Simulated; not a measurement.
**BeO: one crystal by all-electron and frozen-core methods**

Does the method matter for BeO? The same cell, functional and mesh are run with all-electron LAPW, frozen-core PAW and all-electron PAW on datasets made for the crystal.

Computed with an electronic-structure code (DFT PBE, scalar-relativistic, unless a step's input says otherwise).

**Experimental background.**

“Electronic structure of alkaline earth and post-transition metal oxides”, 2009, arxiv:0908.1581 quotes, for a bulk crystal of BeO: band gap 10.6 eV.

The results are compared with them further down.

## (1) Starting point

It takes space group P6_3mc (No. 186, hexagonal). The conventional cell has a = 2.698 Å, b = 2.698 Å, c = 4.378 Å, α = 90.00°, β = 90.00°, γ = 120.00°. Around Be (site symmetry 3m) lie 4 O at 1.65 to 1.66 Å. O (site symmetry 3m) is surrounded by 4 Be at 1.65 to 1.66 Å.

Coordinates:

```
Be O
1.0
     2.69830    0.00000    0.00000
    -1.34915    2.33680    0.00000
     0.00000    0.00000    4.37760
Be O
2 2
Direct
  0.33333 0.66667 0.00000
  0.66667 0.33333 0.50000
  0.33333 0.66667 0.37810
  0.66667 0.33333 0.87810
```

The cell is a deposited one (Crystallography Open Database entry 9014120); the temperature and pressure of the measurement aren't taken into account, and nothing was relaxed.

Atoms are numbered in the order of the input: Be1, Be2, O3, O4.

## (2) All-electron LAPW

File input.yaml:

```yaml
crystal:
  lattice:
    - [2.6983015818, 0.0, 0.0]
    - [-1.3491507909, 2.3367977169, 0.0]
    - [0.0, 0.0, 4.3776]
  atoms:
    - { symbol: Be, position: [0.3333333333, 0.6666666667, 0.0] }
    - { symbol: Be, position: [0.6666666667, 0.3333333333, 0.5] }
    - { symbol: O, position: [0.3333333333, 0.6666666667, 0.3781] }
    - { symbol: O, position: [0.6666666667, 0.3333333333, 0.8781] }
kpoints:
  mp_grid: { grid: [13, 13, 7] }
  band_path:
    path:
      - [0.0, 0.0, 0.0]
      - [0.5, 0.0, 0.0]
      - [0.3333333333, 0.3333333333, 0.0]
      - [0.0, 0.0, 0.0]
      - [0.0, 0.0, 0.5]
      - [0.5, 0.0, 0.5]
      - [0.3333333333, 0.3333333333, 0.5]
      - [0.0, 0.0, 0.5]
      - [0.5, 0.0, 0.5]
    npoints: 8
scf:
  occupations: { method: fermi_dirac, width: 0.03 }
hamiltonian:
  xc: pbe
  pseudopotentials: { kind: all_electron, lapw: { basis_error: 0.001 } }
output:
  forces: true
  stress: true
  eigenvalues: true
  fatbands: true
  populations: true
  dos: { projected: true, de: 0.2, e_range: [-14, 8] }
```

What it wrote:

```text
Be: projections on atomic orbitals take those of the free atom 1s2 2s2, of charge +0.00 (hamiltonian.pseudopotentials.projection_atoms)
O: projections on atomic orbitals take those of the free atom 1s2 2s2 2p4, of charge +0.00 (hamiltonian.pseudopotentials.projection_atoms)
LAPW: plane waves up to 10.468 Å⁻¹, error target 1.0e-3 eV per atom; small_component_spin mean_spin; Be in spheres of 0.749 Å, 4 of its electrons in bands, Dirac shells []; O in spheres of 0.898 Å, 8 of its electrons in bands, Dirac shells []
Engine: dft
Pseudopotentials: kind: all_electron
Pseudopotential: Be, LAPW, valence charge 4, Koelling and Harmon's equation, gaussian nucleus
Pseudopotential: O, LAPW, valence charge 8, Koelling and Harmon's equation, gaussian nucleus
Functional definition: PBE
  parameter kappa = 0.804
  parameter beta = 0.06672455060314922
  exchange = pbe_x(kappa = kappa, mu = beta*pi^2/3)
  correlation = pbe_c(beta = beta)
Crystal: 4 atoms, lattice volume = 27.602 Å³
Basis set: ecut = 417.4784563059591 eV, 549 PW (Γ), exchange–correlation at level 2
Bands: 16, of which v1, the nominal top of the filled ones, is band 12 counted from 1 (11 counted from 0)
Symmetry: 12 space group operations
Space group: P63mc (ITA 186), of the structure as read, at distance tolerance 3.0e-5 Å
k-points: 84 of 1183 (time reversal used)
Non-local potential: Be, projectors of the file, none
Non-local potential: O, projectors of the file, none
Initial density: superposition of atomic densities (chi_scale 0.1, normalization cell, long waves kept (reshape's long-wave potential 0.00 eV rms))
Initial wavefunctions: plane waves of lowest kinetic energy (no species holds an atomic orbital)
Functional: x = pbe(κ = 0.804, μ = 0.2195149727645171), c = pbe(β = 0.06672455060314922)
iter 1 solved again at ethr=1.68e-2 eV; its pass at ethr=1.00e-1 eV (dr2=4.02e0 eV) is discarded
SCF iter   1: F=—  HF=-4908.711815 eV  |F-HF|=—  |Δ(HF+E_count)|=         —  Δρ=1.27e-1  dr2=4.02e0  ethr=1.68e-2  ⟨swp⟩=2.0  Hψ=10139  notcnv=0
preconditioner: auto → none  [insulator: Δε(μ)=9.026 eV  Ē_g=19.600 eV  σ=0.030 eV  W_gap=1.00  n_scr=2 (ndim 8)  ℏωp=28.3 eV  f_vac=0.000  D(μ)=0.00/eV (n_scr^D=0)  ε∞_Penn≈3.1]
iter 2 solved again at ethr=6.58e-4 eV; its pass at ethr=1.68e-2 eV (dr2=1.58e-1 eV) is discarded
SCF iter   2: F=—  HF=-4906.806582 eV  |F-HF|=—  |Δ(HF+E_count)|=    1.91e0  Δρ=3.09e-2  dr2=1.59e-1  ethr=6.58e-4  ⟨swp⟩=2.4  Hψ=7211  notcnv=0  defer=1
SCF iter   3: F=—  HF=-4906.581243 eV  |F-HF|=—  |Δ(HF+E_count)|=   2.25e-1  Δρ=1.95e-2  dr2=9.26e-2  ethr=6.58e-4  ⟨swp⟩=3.0  Hψ=4626  notcnv=0
SCF iter   4: F=—  HF=-4906.591030 eV  |F-HF|=—  |Δ(HF+E_count)|=         —  Δρ=2.21e-3  dr2=1.22e-3  ethr=3.86e-4  ⟨swp⟩=2.0  Hψ=4036  notcnv=0
the basis was enlarged: its passes take 229.6 KiB over the memory plan, 1 of 1 planned eigensolver slots
SCF iter   5: F=—  HF=-4906.591591 eV  |F-HF|=—  |Δ(HF+E_count)|=   5.61e-4  Δρ=2.53e-4  dr2=1.19e-5  ethr=5.09e-6  ⟨swp⟩=2.1  Hψ=3988  notcnv=0
SCF iter   6: F=—  HF=-4906.591615 eV  |F-HF|=—  |Δ(HF+E_count)|=   2.37e-5  Δρ=1.27e-5  dr2=1.83e-8  ethr=4.95e-8  ⟨swp⟩=3.0  Hψ=4089  notcnv=0
SCF iter   7: F=-4906.591615 eV  HF=-4906.591615 eV  |F-HF|=1.05e-10  |Δ(HF+E_count)|=   1.70e-8  Δρ=1.88e-6  dr2=7.40e-10  ethr=7.62e-11  ⟨swp⟩=3.0  Hψ=4341  notcnv=0
SCF 1 converged in 7 iterations: F = -4906.591615 eV  dr2 = 7.40e-10
NSCF: frozen V_eff on 65 k-points
SCF converged after 7 iterations
Free energy (F): -4906.591615 eV
Harris-Foulkes:  -4906.591615 eV  (|F-HF|=1.05e-10)
Internal energy: -4906.591615 eV  (E = F + TS)
E sigma→0 (E₀):  -4906.591615 eV
Fermi energy:    10.098195 eV
--- Per-component energies (eV) ---
  E_band       = -2350.163365
  E_kinetic    = 4896.224205
  E_xc         = -628.480495
  E_electrostatic = -9174.335325  (all electrons and nuclei)
  E_smearing   = -0.000000  (= −TS)
  E_closure    = 0.000000  (closes the sum)
  E_atoms      = -4878.168435  (free atoms, spherical and without spin; not in F)
  Σ components = -4906.591615   (vs F -4906.591615, Δ=0.00e0)
  Basis errors (estimates in eV, not in F): energy 5.1e-4 per atom: plane waves 4.7e-4 (2.8e-4 summed), levels above the bands 2.2e-156, relativity 2.9e-8, radial functions 3.6e-5, core shells 0.0e0; eigenvalues (radial functions only) 3.9e-6; not estimated: angular momenta, meshes, grids; target (lapw.basis_error) 1.0e-3; muffin-tin radii Be 0.749 Å, O 0.898 Å
--- Forces (eV/Å), atoms counted from 1 ---
  atom   1  Be     0.00000000    -0.00000000     0.01135271
  atom   2  Be     0.00000000     0.00000000     0.01135271
  atom   3  O      0.00000000    -0.00000000    -0.01136426
  atom   4  O     -0.00000000     0.00000000    -0.01136426
  max |Σ_I F_I| component: 2.31e-5 eV/Å
--- Stress (GPa, compression-positive) ---
        3.157948       0.000000      -0.000000
        0.000000       3.157948      -0.000000
       -0.000000      -0.000000       3.539215
  P = ⅓ Tr σ = 3.2850 GPa (32.850 kbar)
--- Band table (eV; the first three rows and the last of 84) ---
  k-point 0: bands = ["-497.0105", "-497.0105", "-90.3597", "-90.3571", "-12.4285", "-10.6167", "0.0142", "5.2472", "5.2472", "6.2240", "6.2240", "6.2747", "13.8895", "17.8833", "20.5452", "20.5452"]
  k-point 1: bands = ["-497.0105", "-497.0105", "-90.3596", "-90.3572", "-12.3584", "-10.7356", "0.2970", "5.2928", "5.2928", "5.8779", "6.1728", "6.1728", "14.1679", "17.7162", "20.5923", "20.5923"]
  k-point 2: bands = ["-497.0105", "-497.0105", "-90.3592", "-90.3576", "-12.1542", "-11.0455", "1.0848", "4.8656", "5.4221", "5.4221", "6.0309", "6.0309", "14.8565", "17.2455", "20.7538", "20.7538"]
  k-point 83: bands = ["-497.0105", "-497.0105", "-90.3566", "-90.3565", "-10.3058", "-10.2640", "1.4344", "1.6863", "2.1081", "2.3565", "4.8831", "4.9930", "17.2945", "17.8282", "18.7102", "18.8307"]
--- Löwdin populations: 4 sites ---
  site symbol       q [e]
     0     Be      2.4609
     1     Be      2.4609
     2      O      9.3228
     3      O      9.3228
  spilling = 0.018025 (of n_electrons = 24.000000)
```

It took 18 s on 1 thread, shared host.

In short: pressure 3.29 GPa; gap 7.61 eV, direct at Γ; largest force 0.011 eV/Å.

Levels at the path's labelled points, in eV from the valence-band top:

```
point  band 9  band 10  band 11  band 12  band 13  band 14  band 15
    Γ   -1.03    -0.05    -0.05     0.00     7.61    11.61    14.27
    M   -3.40    -2.67    -1.97    -0.95     9.78    10.21    13.40
    K   -3.67    -2.91    -2.42    -2.42     9.13    12.85    14.48
    Γ   -1.03    -0.05    -0.05     0.00     7.61    11.61    14.27
    A   -0.55    -0.55    -0.55    -0.55     9.86     9.86    14.60
    L   -1.89    -1.89    -1.73    -1.73     9.02     9.02    14.59
    H   -4.41    -4.41    -1.28    -1.28    11.64    11.64    12.07
    A   -0.55    -0.55    -0.55    -0.55     9.86     9.86    14.60
    L   -1.89    -1.89    -1.73    -1.73     9.02     9.02    14.59
```

States per cell, counted by energy window (eV from the valence-band top, on a grid of 0.20 eV):

```
from  to  total  O 2p  Be 2s
 -10  -9   0.00  0.00   0.00
  -9  -8   0.00  0.00   0.00
  -8  -7   0.00  0.00   0.00
  -7  -6   0.01  0.01   0.00
  -6  -5   1.27  1.12   0.10
  -5  -4   1.78  1.54   0.15
  -4  -3   1.53  1.35   0.09
  -3  -2   2.35  2.17   0.06
  -2  -1   3.52  3.34   0.03
  -1   0   1.54  1.49   0.00
   0   1   0.01  0.01   0.00
   1   2   0.00  0.00   0.00
   2   3   0.00  0.00   0.00
   3   4   0.00  0.00   0.00
   4   5   0.00  0.00   0.00
   5   6   0.00  0.00   0.00
   6   7   0.00  0.00   0.00
   7   8   0.01  0.00   0.00
   8   9   0.15  0.01   0.07
   9  10   1.59  0.08   0.38
```

## (3) Frozen-core PAW

input.yaml: that of step 2 with these lines changed.

```diff
@@ -28,3 +28,3 @@
   xc: pbe
-  pseudopotentials: { kind: all_electron, lapw: { basis_error: 0.001 } }
+  pseudopotentials: { kind: paw }
 output:
@@ -33,4 +33,5 @@
   eigenvalues: true
-  fatbands: true
+  efg: { contact_densities: true }
   populations: true
+  bader: true
   dos: { projected: true, de: 0.2, e_range: [-14, 8] }
```

What it wrote:

```text
Engine: dft
Pseudopotentials: kind: paw
Pseudopotential: Be, paw, valence charge 2, recommended cutoff 420 eV (normal)
Pseudopotential: O, paw, valence charge 6, recommended cutoff 420 eV (normal)
Functional definition: PBE
  parameter kappa = 0.804
  parameter beta = 0.06672455060314922
  exchange = pbe_x(kappa = kappa, mu = beta*pi^2/3)
  correlation = pbe_c(beta = beta)
Crystal: 4 atoms, lattice volume = 27.602 Å³
Basis set: ecut = 420 eV, 549 PW (Γ), exchange–correlation on 40×40×60 points (8 copies of the dense FFT grid, shifted against one another)
Bands: 12, of which v1, the nominal top of the filled ones, is band 8 counted from 1 (7 counted from 0)
Symmetry: 12 space group operations
Space group: P63mc (ITA 186), of the structure as read, at distance tolerance 3.0e-5 Å
k-points: 84 of 1183 (time reversal used)
Non-local potential: Be, projectors of the file, l = 0: 2, l = 1: 2, l = 2: 1
Non-local potential: O, projectors of the file, l = 0: 2, l = 1: 2, l = 2: 1
PAW form: soft (Blöchl's): semilocal exchange-correlation on the pseudo side does not see the compensation charge
PAW one-centre angular grid: Be, 110 points (default); XC on 64 Gauss nodes
PAW one-centre angular grid: O, 110 points (default); XC on 64 Gauss nodes
Initial density: superposition of atomic densities (neutral atoms: chi_scale 0, normalization atom), corrected by the library's trained network
Initial wavefunctions: pseudopotential atomic-orbital guess
Functional: x = pbe(κ = 0.804, μ = 0.2195149727645171), c = pbe(β = 0.06672455060314922)
SCF iter   1: F=—  HF=-1326.402958 eV  |F-HF|=—  |Δ(HF+E_count)|=         —  Δρ=6.88e-4  dr2=1.33e-5  ethr=1.77e-3  ⟨swp⟩=6.1  Hψ=6288  notcnv=0
preconditioner: auto → none  [insulator: Δε(μ)=7.610 eV  Ē_g=18.453 eV  σ=0.030 eV  W_gap=1.00  n_scr=2 (ndim 8)  ℏωp=28.3 eV  f_vac=0.000  D(μ)=0.00/eV (n_scr^D=0)  ε∞_Penn≈3.3]
SCF iter   2: F=—  HF=-1326.403357 eV  |F-HF|=—  |Δ(HF+E_count)|=   3.99e-4  Δρ=3.97e-4  dr2=1.22e-5  ethr=8.29e-8  ⟨swp⟩=2.9  Hψ=2585  notcnv=0
SCF iter   3: F=—  HF=-1326.403667 eV  |F-HF|=—  |Δ(HF+E_count)|=   3.10e-4  Δρ=5.42e-4  dr2=5.53e-5  ethr=7.61e-8  ⟨swp⟩=2.0  Hψ=1680  notcnv=0
SCF iter   4: F=—  HF=-1326.403650 eV  |F-HF|=—  |Δ(HF+E_count)|=   1.69e-5  Δρ=1.07e-4  dr2=2.17e-6  ethr=7.61e-8  ⟨swp⟩=2.0  Hψ=1655  notcnv=0
iter 5 did not close the SCF: its close was put off for the readings that it lacked (scf_convergence_deferred on its scf_iter line)
SCF iter   5: F=-1326.403649 eV  HF=-1326.403649 eV  |F-HF|=1.59e-8  |Δ(HF+E_count)|=   6.24e-7  Δρ=1.49e-5  dr2=3.83e-8  ethr=1.36e-8  ⟨swp⟩=2.2  Hψ=1484  notcnv=0
SCF iter   6: F=-1326.403649 eV  HF=-1326.403649 eV  |F-HF|=5.66e-11  |Δ(HF+E_count)|=   1.82e-9  Δρ=6.58e-7  dr2=5.87e-11  ethr=2.39e-10  ⟨swp⟩=2.0  Hψ=3445  notcnv=0
SCF 1 converged in 6 iterations: F = -1326.403649 eV  dr2 = 5.87e-11
NSCF: frozen V_eff on 65 k-points
SCF converged after 6 iterations
Free energy (F): -1326.403649 eV
Harris-Foulkes:  -1326.403649 eV  (|F-HF|=5.66e-11)
Internal energy: -1326.403649 eV  (E = F + TS)
E sigma→0 (E₀):  -1326.403649 eV
Fermi energy:    9.768235 eV
--- Per-component energies (eV) ---
  E_band       = -5.942118
  E_kinetic    = 399.690397
  E_local      = -677.781644  (includes V_loc(G=0)·N_el)
  E_nonlocal   = 105.550456
  E_hartree    = 237.594732
  E_xc         = -188.902949
  E_vxc        = -232.348199  (∫ρ·V_xc dr)
  E_paw        = -437.005760  (= ΣΔE_a)
  E_vpaw       = -76.247583  (= ΣTr[D̂ρ^β])
  E_aug_tail   = 0.005128  (compensation charges beyond the density's cutoff)
  E_ewald      = -765.554010
  E_smearing   = -0.000000  (= −TS)
  E_closure    = 0.000000  (closes the sum)
  Σ components = -1326.403649   (vs F -1326.403649, Δ=0.00e0)
--- Forces (eV/Å), atoms counted from 1 ---
  atom   1  Be     0.00000000    -0.00000000     0.01114701
  atom   2  Be    -0.00000000     0.00000000     0.01114701
  atom   3  O      0.00000000     0.00000000    -0.01113135
  atom   4  O      0.00000000    -0.00000000    -0.01113135
  max |Σ_I F_I| component: 3.13e-5 eV/Å
--- Stress (GPa, compression-positive) ---
        3.355707      -0.000000       0.000000
        0.000000       3.355707       0.000000
        0.000000       0.000000       3.721279
  P = ⅓ Tr σ = 3.4776 GPa (34.776 kbar)
--- Band table (eV; the first three rows and the last of 84) ---
  k-point 0: bands = ["-12.7609", "-10.9462", "-0.3135", "4.9192", "4.9192", "5.8962", "5.8962", "5.9462", "13.5579", "17.5607", "20.2272", "20.2272"]
  k-point 1: bands = ["-12.6907", "-11.0653", "-0.0305", "4.9648", "4.9648", "5.5502", "5.8451", "5.8451", "13.8366", "17.3929", "20.2745", "20.2745"]
  k-point 2: bands = ["-12.4861", "-11.3757", "0.7580", "4.5379", "5.0941", "5.0941", "5.7027", "5.7027", "14.5258", "16.9205", "20.4360", "20.4360"]
  k-point 83: bands = ["-10.6350", "-10.5932", "1.1074", "1.3592", "1.7810", "2.0294", "4.5549", "4.6647", "16.9727", "17.5058", "18.3878", "18.5079"]
--- Löwdin populations: 4 sites ---
  site symbol       q [e]
     0     Be      0.4435
     1     Be      0.4435
     2      O      7.3399
     3      O      7.3399
  spilling = 0.027077 (of n_electrons = 16.000000)
--- Bader charges: 4 sites ---
  site symbol  charge [e]  shift [e]
     0     Be      1.7297     0.0004
     1     Be      1.7297     0.0004
     2      O     -1.7297     0.0004
     3      O     -1.7297     0.0004
  estimated error of the sums over rays = 3.2e-4 e
```

Run time: 26 s. Hardware: 1 thread, shared host.

In short: pressure 3.48 GPa; gap 7.61 eV, direct at Γ; largest force 0.011 eV/Å.

```
atom  Bader charge (e)  basin volume (Å³)
 Be1             +1.73               1.42
  O3             -1.73              12.38
```

## (4) All-electron PAW on datasets made for the crystal

input.yaml: that of step 3 with these lines changed.

```diff
@@ -28,3 +28,3 @@
   xc: pbe
-  pseudopotentials: { kind: paw }
+  pseudopotentials: { kind: all_electron, datasets: crystal }
 output:
@@ -34,4 +34 @@
   efg: { contact_densities: true }
-  populations: true
-  bader: true
-  dos: { projected: true, de: 0.2, e_range: [-14, 8] }
```

What it wrote, shortened:

```text
[...]
Pseudopotentials: kind: all_electron
Pseudopotential: Be, paw, valence charge 4, recommended cutoff 500 eV (normal), Koelling and Harmon's equation, gaussian nucleus
Pseudopotential: O, paw, valence charge 6, recommended cutoff 500 eV (normal), Koelling and Harmon's equation, gaussian nucleus
Functional definition: PBE
[...]
Crystal: 4 atoms, lattice volume = 27.602 Å³
Basis set: ecut = 500 eV, 699 PW (Γ), exchange–correlation on 48×48×72 points (8 copies of the dense FFT grid, shifted against one another)
Bands: 12, of which v1, the nominal top of the filled ones, is band 8 counted from 1 (7 counted from 0)
Symmetry: 12 space group operations
Space group: P63mc (ITA 186), of the structure as read, at distance tolerance 3.0e-5 Å
k-points: 84 of 1183 (time reversal used)
[...]
        0.000000       0.000000       3.535567
  P = ⅓ Tr σ = 3.2815 GPa (32.815 kbar)
  It holds what live shells' own plane waves past their cutoff add
--- PAW observables at the nuclei: V_zz in 10²¹ V/m², potentials from the cell's mean, atoms counted from 1 ---
  atom   1  Be V_zz =    +0.032576   η = 0.0000   by run symmetry: allowed
            electrostatic potential = -243.715474 V   contact ρ = 238.664860 e/Å³
  atom   2  Be V_zz =    +0.032576   η = 0.0000   by run symmetry: allowed
            electrostatic potential = -243.715474 V   contact ρ = 238.664860 e/Å³
  atom   3  O  V_zz =    +0.102263   η = 0.0000   by run symmetry: allowed
            electrostatic potential = -622.542484 V   contact ρ = 2154.049232 e/Å³
  atom   4  O  V_zz =    +0.102263   η = 0.0000   by run symmetry: allowed
            electrostatic potential = -622.542484 V   contact ρ = 2154.049232 e/Å³
--- Band table (eV; the first three rows and the last of 84) ---
  k-point 0: bands = ["-12.4285", "-10.6166", "0.0142", "5.2472", "5.2472", "6.2240", "6.2240", "6.2747", "13.8895", "17.8834"]
[...]
```

Wall time 13 s (1 thread, shared host).

In short: pressure 3.28 GPa; gap 7.61 eV, direct at Γ; largest force 0.011 eV/Å; Vzz Be1 0.03 (η = 0.00), O3 0.10 (η = 0.00) (10²¹ V/m²).

```
atom  contact density (e/Å³)
 Be1                238.6649
  O3                2154.049
```

## (5) The methods compared

Highest filled and lowest empty level at the labelled points (eV from each run's valence-band top):

```
point  LAPW top  LAPW bottom  PAW top  PAW bottom  crystal datasets top  crystal datasets bottom
    Γ      0.00         7.61     0.00        7.61                  0.00                     7.61
    M     -0.95         9.78    -0.95        9.79                 -0.95                     9.78
    K     -2.42         9.13    -2.42        9.14                 -2.42                     9.13
    Γ      0.00         7.61     0.00        7.61                  0.00                     7.61
    A     -0.55         9.86    -0.55        9.86                 -0.55                     9.86
    L     -1.73         9.02    -1.73        9.03                 -1.73                     9.02
    H     -1.28        11.64    -1.28       11.65                 -1.28                    11.64
    A     -0.55         9.86    -0.55        9.86                 -0.55                     9.86
    L     -1.73         9.02    -1.73        9.03                 -1.73                     9.02
```

| method | pressure (GPa) | gap (eV) | largest force (eV/Å) | Vzz Be1 (10²¹ V/m²) | Vzz O3 (10²¹ V/m²) | SCF cycles |
| --- | --- | --- | --- | --- | --- | --- |
| LAPW | 3.29 | 7.61 | 0.011 | – | – | 7 |
| PAW | 3.48 | 7.61 | 0.011 | – | – | 6 |
| crystal datasets | 3.28 | 7.61 | 0.011 | 0.03 | 0.10 | 8 |

## (6) Results

| quantity | value |
| --- | --- |
| pressure | LAPW 3.29, PAW 3.48, crystal datasets 3.28 GPa |
| gap (LAPW) | 7.61 eV, direct at Γ |
| largest force | LAPW 0.011, PAW 0.011, crystal datasets 0.011 eV/Å |
| Bader charges (PAW) | Be1 +1.73, O3 -1.73 e |

**Reading.** The pressure of 3.3 GPa pushes the cell to expand, with the atoms held in place. A gap opens: 7.61 eV, direct at Γ. It is the Kohn-Sham gap of a semilocal functional. A measured gap of BeO is 10.6 eV (quoted in “Electronic structure of alkaline earth and post-transition metal oxides”, 2009, arxiv:0908.1581); the calculated 7.61 eV misses it by -28.2 %. Semilocal functionals fall short of gaps. The calculation has no temperature and no excitons. The top eV of the valence band is mostly O 2p (100 % of the projected weight). The projection holds only the atomic shells that the datasets carry (Be 2s, O 2s, O 2p in this range). PAW lies +0.19 GPa from LAPW in pressure and less than 0.01 eV in the gap.
